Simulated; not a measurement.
# Te15Pb16O: frames of a relaxation, O_Te, charge +0, atoms relaxed at the host's cell

All numbers are calculated (PBEsol, no spin polarisation, no spin-orbit coupling; PAW set soft_2, 420 eV, k-mesh 2×2×2 shifted by half a step), not measured.

Positions in Å and forces in eV/Å; free energies count from the last frame.

```
32
Lattice="-6.446 6.446 -6.446 6.446 6.446 6.446 6.446 -6.446 -6.446" Properties=species:S:1:pos:R:3:forces:R:3 pbc="T T T" step=1 dE=0.983eV
O     3.223    6.446    3.223    0.000    0.000    0.000
Te    0.000    0.000    0.000    0.021    0.000    0.021
Te    6.446    3.223   -3.223   -0.021    0.021    0.000
Te   -3.223    6.446   -3.223    0.000    0.000    0.000
Te    3.223   -3.223   -6.446    0.000    0.021    0.021
Te    0.000    6.446    0.000   -0.021    0.000   -0.021
Te    6.446   -3.223   -3.223   -0.021   -0.021    0.000
Te    3.223    6.446   -3.223    0.000    0.000    0.000
Te    0.000    0.000   -6.446    0.021    0.000   -0.021
Te    3.223    3.223   -6.446    0.000   -0.021    0.021
Te    6.446    3.223    3.223    0.021   -0.021    0.000
Te    3.223    0.000   -3.223    0.000    0.000    0.000
Te    6.446    0.000    0.000   -0.021    0.000    0.021
Te   -3.223    3.223   -6.446    0.000    0.021   -0.021
Te    0.000    3.223   -3.223    0.021    0.021    0.000
Te    3.223    3.223    0.000    0.000   -0.021   -0.021
Pb    6.446    0.000   -3.223    0.761    0.000    0.000
Pb    9.668    0.000    0.000    0.000    0.000   -0.761
Pb    3.223    3.223   -3.223    0.000    0.000    0.000
Pb    0.000    0.000   -9.668    0.000    0.000    0.000
Pb    6.446    3.223    0.000    0.000    0.000    0.000
Pb    3.223    0.000   -6.446    0.000    0.000    0.000
Pb    3.223   -3.223   -3.223    0.000    0.000    0.000
Pb    0.000    6.446   -3.223    0.000    0.000    0.000
Pb    3.223    6.446    0.000    0.000    0.000    0.761
Pb    0.000    3.223   -6.446    0.000    0.000    0.000
Pb    3.223    3.223    3.223    0.000    0.761    0.000
Pb    0.000    0.000   -3.223   -0.761    0.000    0.000
Pb    3.223    0.000    0.000    0.000    0.000    0.000
Pb    0.000    9.668    0.000    0.000    0.000    0.000
Pb   -3.223    3.223   -3.223    0.000   -0.761    0.000
Pb    0.000    3.223    0.000    0.000    0.000    0.000
```

```
32
Lattice="-6.446 6.446 -6.446 6.446 6.446 6.446 6.446 -6.446 -6.446" Properties=species:S:1:pos:R:3:forces:R:3 pbc="T T T" step=2 dE=0.308eV
O     3.223    6.446    3.223    0.000    0.000    0.000
Te   -0.001    0.000   -0.001   -0.004    0.000   -0.004
Te    6.446    3.222   -3.223    0.004   -0.004    0.000
Te   -3.223    6.446   -3.223    0.000    0.000    0.000
Te    3.223   -3.223   -6.446    0.000   -0.004   -0.004
Te    0.001    6.446    0.001    0.004    0.000    0.004
Te    6.446   -3.222   -3.223    0.004    0.004    0.000
Te    3.223    6.446   -3.223    0.000    0.000    0.000
Te   -0.001    0.000   -6.445   -0.004    0.000    0.004
Te    3.223    3.223   -6.446    0.000    0.004   -0.004
Te    6.445    3.223    3.223   -0.004    0.004    0.000
Te    3.223    0.000   -3.223    0.000    0.000    0.000
Te    6.446    0.000   -0.001    0.004    0.000   -0.004
Te   -3.223    3.222   -6.445    0.000   -0.004    0.004
Te   -0.001    3.222   -3.223   -0.004   -0.004    0.000
Te    3.223    3.223    0.001    0.000    0.004    0.004
Pb    6.641    0.000   -3.223    0.412    0.000    0.000
Pb    9.668    0.000   -0.195    0.000    0.000   -0.412
Pb    3.223    3.223   -3.223    0.000    0.000    0.000
Pb    0.000    0.000   -9.668    0.000    0.000    0.000
Pb    6.446    3.223    0.000    0.000    0.000    0.000
Pb    3.223    0.000   -6.446    0.000    0.000    0.000
Pb    3.223   -3.223   -3.223    0.000    0.000    0.000
Pb    0.000    6.446   -3.223    0.000    0.000    0.000
Pb    3.223    6.446    0.195    0.000    0.000    0.412
Pb    0.000    3.223   -6.446    0.000    0.000    0.000
Pb    3.223    3.418    3.223    0.000    0.412    0.000
Pb   -0.195    0.000   -3.223   -0.412    0.000    0.000
Pb    3.223    0.000    0.000    0.000    0.000    0.000
Pb    0.000    9.668    0.000    0.000    0.000    0.000
Pb   -3.223    3.028   -3.223    0.000   -0.412    0.000
Pb    0.000    3.223    0.000    0.000    0.000    0.000
```

```
32
Lattice="-6.446 6.446 -6.446 6.446 6.446 6.446 6.446 -6.446 -6.446" Properties=species:S:1:pos:R:3:forces:R:3 pbc="T T T" step=5 dE=0.000eV
O     3.223    6.446    3.223    0.000    0.000    0.000
Te   -0.013    0.000   -0.013   -0.001    0.000   -0.001
Te    6.459    3.210   -3.223    0.001   -0.001    0.000
Te   -3.223    6.446   -3.223    0.000    0.000    0.000
Te    3.223   -3.236   -6.459    0.000   -0.001   -0.001
Te    0.013    6.446    0.013    0.001    0.000    0.001
Te    6.459   -3.210   -3.223    0.001    0.001    0.000
Te    3.223    6.446   -3.223    0.000    0.000    0.000
Te   -0.013    0.000   -6.432   -0.001    0.000    0.001
Te    3.223    3.236   -6.459    0.000    0.001   -0.001
Te    6.432    3.236    3.223   -0.001    0.001    0.000
Te    3.223    0.000   -3.223    0.000    0.000    0.000
Te    6.459    0.000   -0.013    0.001    0.000   -0.001
Te   -3.223    3.210   -6.432    0.000   -0.001    0.001
Te   -0.013    3.210   -3.223   -0.001   -0.001    0.000
Te    3.223    3.236    0.013    0.000    0.001    0.001
Pb    6.871    0.000   -3.223   -0.001    0.000    0.000
Pb    9.668    0.000   -0.425    0.000    0.000    0.001
Pb    3.223    3.223   -3.223    0.000    0.000    0.000
Pb    0.000    0.000   -9.668    0.000    0.000    0.000
Pb    6.446    3.223    0.000    0.000    0.000    0.000
Pb    3.223    0.000   -6.446    0.000    0.000    0.000
Pb    3.223   -3.223   -3.223    0.000    0.000    0.000
Pb    0.000    6.446   -3.223    0.000    0.000    0.000
Pb    3.223    6.446    0.425    0.000    0.000   -0.001
Pb    0.000    3.223   -6.446    0.000    0.000    0.000
Pb    3.223    3.648    3.223    0.000   -0.001    0.000
Pb   -0.425    0.000   -3.223    0.001    0.000    0.000
Pb    3.223    0.000    0.000    0.000    0.000    0.000
Pb    0.000    9.668    0.000    0.000    0.000    0.000
Pb   -3.223    2.798   -3.223    0.000    0.001    0.000
Pb    0.000    3.223    0.000    0.000    0.000    0.000
```

Time and hardware: 4 timed runs behind this (inputs of 2 to 32 atoms) took 0.85 to 40 s of wall time each, on 8 threads of Arm Neoverse V2. Among them: PBEsol cell relaxation (2 atoms), 1.2 s; PBEsol single point (32 atoms), 8.1 s; PBEsol relaxation (32 atoms), 40 s. Launch command: `dft run input.yaml --threads 8 --pin off --max-ram 16384MiB --backend cpu --events-out ev --progress --plain --runs-dir out`. This isn't a like-for-like benchmark. The machines were shared, so the times are rough. The program was a development build.
